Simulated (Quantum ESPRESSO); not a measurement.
**CdSnAs2 under changes of volume**

One of the cells (28.431 Å³/atom); the others are scaled copies at fixed shape and fractional positions:

```
CELL_PARAMETERS angstrom
-3.07305 3.07305 6.02116
3.07305 -3.07305 6.02116
3.07305 3.07305 -6.02116
ATOMIC_POSITIONS crystal
Sn 0.50000 0.50000 0.00000
Sn 0.25000 0.75000 0.50000
Cd 0.75000 0.25000 0.50000
Cd 0.00000 0.00000 0.00000
As 0.87500 0.37964 0.00464
As 0.12964 0.12500 0.50464
As 0.37500 0.87036 0.99536
As 0.62036 0.62500 0.49536
```

The cell is a database's computed one.

| Item | Value |
| --- | --- |
| Program | Quantum ESPRESSO 7.5 |
| Functional | PBEsol |
| Potentials or basis | GBRV 1.5 PBEsol |
| Cutoff | 925 eV |
| Density cutoff | 7401 eV |
| k mesh | 4 × 4 × 4 |
| Occupations | fermi-dirac, width 0.05 eV |
| Spin | no spin polarisation |

```tsv
volume (Å³/atom)	energy over the lowest point (meV/atom)	pressure (GPa)
26.725	12.64	3.0
27.294	3.98	1.6
27.862	0.00	0.4
28.431	?	?
28.999	4.15	-1.7
29.568	11.40	-2.6
30.137	21.60	-3.4
```

Task: What does the run at 28.431 Å³/atom give?

Result: Energy over the lowest point 0.21 meV/atom; pressure -0.8 GPa.

Worked out: A Birch-Murnaghan fit of order 3 (a polynomial in V^(-2/3)) to the other rows has its minimum at 28.11 Å³/atom with B0 = V·E''(V) = 55 GPa and B' = 4.8 at fixed shape and positions, which overstates the stiffness. It gives 0.22 meV/atom at 28.431 Å³/atom, against the run's 0.21, and -dE/dV = -0.6 GPa, against -0.8.

Energies are extrapolated to zero smearing.

Time and hardware: 7 timed runs behind this (PBEsol single point; inputs of 8 atoms) needed 4.8 to 5.7 min of wall time each (median 5.4 min), on 2 MPI ranks of Intel Xeon Platinum 8375C (Ice Lake). Launch command: `OMP_NUM_THREADS=1 mpirun -n 2 pw.x -nk 2 -in pw.in > pw.out`. The hosts were shared with other jobs, which can slow a run.
